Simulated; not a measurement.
Runs of the program on NiPt. Symmetry: P4/mmm, No. 123, tetragonal system. The conventional cell has a = 2.710 Å, b = 2.710 Å, c = 3.578 Å, α = 90.00°, β = 90.00°, γ = 90.00°. Around Pt (site symmetry 4/mmm) lie 8 Ni at 2.62 Å and 4 Pt at 2.71 Å. Ni (site symmetry 4/mmm) has 8 Pt at 2.62 Å and 4 Ni at 2.71 Å as nearest neighbours. The cell comes from a database or a generator and needn't be the stable form of this composition.

```csv
level,pressure (GPa),moment (μB),relaxed volume (Å³/atom)
PBE,0.0,1.02,(c)
revPBE,0.0,1.06,13.63
RPBE,0.0,1.08,(b)
BLYP,0.0,0.99,14.19
LDA,0.0,0.85,(a)
```

Alike in all rows: task relaxation of cell and atoms; potentials or basis all-electron LAPW, scalar-relativistic; spin collinear, ferromagnetic start; cell relaxed; k mesh 7 × 7 × 6; smearing fermi-dirac 0.05 eV; basis error allowed 0.001 eV/atom.

Fill in the values left out.

(a) 12.51; (b) 13.72; (c) 13.41.

Caveats: the k mesh is thin for a metal, which can move the energy by tens of meV per atom.

Time and hardware: 5 timed runs behind this (inputs of 2 atoms) took 78 s to 1.7 min of wall time each (median 85 s), on 2 threads of Arm Neoverse V2. For example: PBE cell relaxation, 78 s; LDA cell relaxation, 1.7 min. Each time covers all that its run computed. The hosts were shared, and the program was a development build.
